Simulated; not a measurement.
# Ga, alpha-Ga (Cmce): geometry optimisation

These are results of DFT, LDA (PW92), plane waves (420 eV) with PAW, scalar-relativistic, not measurements. The PAW files were generated under PBE, with cores re-solved for the functional.

k-point mesh 8×8×7, Fermi-Dirac smearing 0.1 eV, no spin polarisation. Cell and atoms relax.

Starting structure:

```yaml
crystal:
  lattice:
    - [2.2615, -3.8305, 0.0]
    - [2.2615, 3.8305, 0.0]
    - [0.0, 0.0, 4.524]
  atoms:
    - { symbol: Ga, position: [0.8451, 0.1549, 0.081] }
    - { symbol: Ga, position: [0.6549, 0.3451, 0.581] }
    - { symbol: Ga, position: [0.1549, 0.8451, 0.919] }
    - { symbol: Ga, position: [0.3451, 0.6549, 0.419] }
hamiltonian:
  xc: lda
  pseudopotentials:
    kind: paw
    paw:
      Ga: "pseudopotentials/Ga.paw"
basis:
  ecutwfc: 420
  fft_grid_basis: typed
kpoints:
  mp_grid: { grid: [8, 8, 7], shift: [0, 0, 0] }
magnetization:
  spin_polarized: false
scf:
  occupations: { method: fermi_dirac, width: 0.1 }
relax:
  max_steps: 60
  f_tol: 0.01
  cell: {}
```

Question: What cell does the relaxation end in?

Answer: Cmce with a = 4.436 Å, b = 7.484 Å, c = 4.425 Å; 18.36 Å³ per atom against 19.59 at the start (-6.3 %).

Question: How much energy does the relaxation gain?

Answer: 16.0 meV per atom.

Timing: the run behind this (4 atoms in its input) took 96 s (wall time) on one thread (processor not recorded). The program was a development build.
